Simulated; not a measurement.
This Ni2Ge structure is the end of a relaxation. The cell was found from a structure generator's guess, not taken from experiment.

All numbers below come from DFT PBE, scalar-relativistic, plane waves, PAW. Cutoff 420 eV, Γ-centred mesh, Gaussian smearing, no spin polarisation.

```
CELL_PARAMETERS angstrom
2.51232 0.00000 0.00000
0.00000 2.51232 0.00000
0.00000 0.00000 6.97052
ATOMIC_POSITIONS crystal
Ni 0.50000 0.50000 0.33260
Ni 0.50000 0.50000 0.66740
Ge 0.50000 0.50000 0.00000
```

Energies over the elements count from the elements' standard structures at the same level, with no fitted energy shifts.

Question: What space group does it have?

Answer: P4/mmm (No. 123). Conventional cell: a = 2.512 Å, c = 6.971 Å. Ni has 1 Ge at 2.32 Å, 1 Ni at 2.33 Å and 4 Ni at 2.51 Å; around Ge lie 2 Ni at 2.32 Å and 4 Ge at 2.51 Å.

Question: How far does it lie from the elements in energy?

Answer: +0.57 eV/atom. A positive value: parting into the elements would lower its energy.

Question: Is it a metal?

Answer: Yes, bands cross the Fermi level on the 18×18×8 mesh.

The last run used an 18×18×8 mesh (in the run's order of axes) for its 3-atom cell and Gaussian smearing of 0.10 eV. Trial moments died out on the coarse mesh, so the last step has no spin; another magnetic start might hold. Symmetry constrained the relaxation, so the result can be a saddle point. Another cell of Ni2Ge relaxed alike, in P6_3/mmc (a Materials Project cell), lies 0.84 eV/atom lower, so this cell isn't the stable form at this level.

Wall times, where recorded: PBE single point (3 atoms), 4.7 s; PBE cell relaxation (3 runs, 3 to 6 atoms), 50 to 60 s each. They ran on one thread of Intel Xeon 6975P-C (Granite Rapids). Launch command: `dft run input.yaml --threads 1 --pin off --max-ram 2560MiB --backend cpu --events-out ev --progress --plain --runs-dir out`. The times give a sense of scale, and aren't a controlled comparison. The hosts were shared, so the times are rough. The program was a development build.
